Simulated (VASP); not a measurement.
Runs of VASP 6.6.1 on YNiC2. The structure is orthorhombic, space group Amm2 (No. 38). The conventional cell has a = 3.611 Å, b = 4.486 Å, c = 5.982 Å, α = 90.00°, β = 90.00°, γ = 90.00°. Y (site symmetry mm2) is surrounded by 8 C at 2.64 to 2.67 Å and 6 Ni at 2.95 Å. Ni (site symmetry mm2) has 4 C at 1.93 to 1.98 Å as nearest neighbours. C (site symmetry m) has 1 C at 1.37 Å as nearest neighbours. The cell is a database's computed one.

```csv
task,level,spin,k mesh,smearing,further INCAR settings,pressure (GPa),moment (μB),largest force (eV/Å)
band structure,rSCAN,"collinear, ferromagnetic start",7 × 8 × 8,fermi-dirac 0.05 eV,ALGO = Normal; EDIFF = 1e-06,(b),0.00,0.19
band structure,r2SCAN,"collinear, ferromagnetic start",7 × 8 × 8,fermi-dirac 0.05 eV,ALGO = Normal; EDIFF = 1e-06,0.1,0.00,(a)
single point,PBE,"collinear, ferromagnetic start",7 × 8 × 8,gaussian 0.012 eV,ALGO = Fast; EDIFF = 1e-07; NBANDS = 26,2.2,0.00,0.10
band structure,SCAN,"collinear, ferromagnetic start, SOC",5 × 6 × 6,fermi-dirac 0.05 eV,ALGO = Normal; EDIFF = 1e-06,-1.1,0.00,0.27
band structure,r2SCAN,"collinear, ferromagnetic start, SOC",5 × 6 × 6,fermi-dirac 0.05 eV,ALGO = Normal; EDIFF = 1e-07,0.1,0.00,0.10
```

Alike in all rows: potentials or basis VASP PAW PBE potentials, release 64 (Y_sv, Ni, C); cell as given; cutoff (eV) 520.

Problem. Fill in the values left out.

Solution. (a) 0.03; (b) -0.7.

Caveats: the PAW data sets were made with another functional, which shifts forces and pressure a little (some runs).

Wall-clock times with 4 atoms in the input: PBE single point, 2.1 min; r2SCAN band structure, 7.5 min; rSCAN band structure, 9.2 min; SCAN band structure with spin-orbit coupling, 29 min; r2SCAN band structure with spin-orbit coupling, 29 min. They ran on one MPI rank of Intel Xeon 6975P-C (Granite Rapids). Launch command of the longest: `mpirun -np 1 vasp_ncl > vasp.out`. The times give a sense of scale, and aren't a controlled comparison. The hosts were shared with other jobs, which can slow a run.
